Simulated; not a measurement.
**ScCu (Pm-3m): electronic heat capacity and spin susceptibility from the density of states**

These are results of DFT PBEsol, scalar-relativistic, plane waves, PAW, not measurements.

Cutoff 420 eV; k points 14×14×14 on the computed 2-atom cell (Γ-centred); Gaussian smearing, width 0.10 eV; no spin polarisation.

Relaxed cell: Pm-3m, a = 3.209 Å, b = 3.209 Å, c = 3.209 Å, α = 90.00°, β = 90.00°, γ = 90.00°, 2 atoms in the primitive cell. Whether it is the stable form of this composition wasn't checked.

The density of states at the Fermi level is 1.257 states/eV in the cell of 2 atoms (1 formula unit; both spins, tetrahedra on a 21×21×21 mesh).

What Sommerfeld coefficient and Pauli susceptibility does this give?

Per formula unit N(E_F) = 1.257 states/eV. γ = (π²/3) k_B² N(E_F) N_A = 2.357 mJ/(mol K²) per state/eV, so γ = 3.0 mJ/(mol K²), a mole of formula units. χ_P = μ_B² N(E_F) N_A = 3.23×10⁻⁵ emu/mol per state/eV gives 4.1×10⁻⁵ emu/mol. This is the bare band result: a measured γ of the same phase is as a rule larger by a factor 1 + λ from phonons and spin fluctuations, the spin part of χ is larger by the Stoner factor, and a measured χ also holds orbital and core terms. N(E_F) at one energy is sensitive to the mesh where the density of states has sharp peaks.

Cost: 1 run of about 0.29 core-minutes, on Arm Neoverse V2 (shared hosts).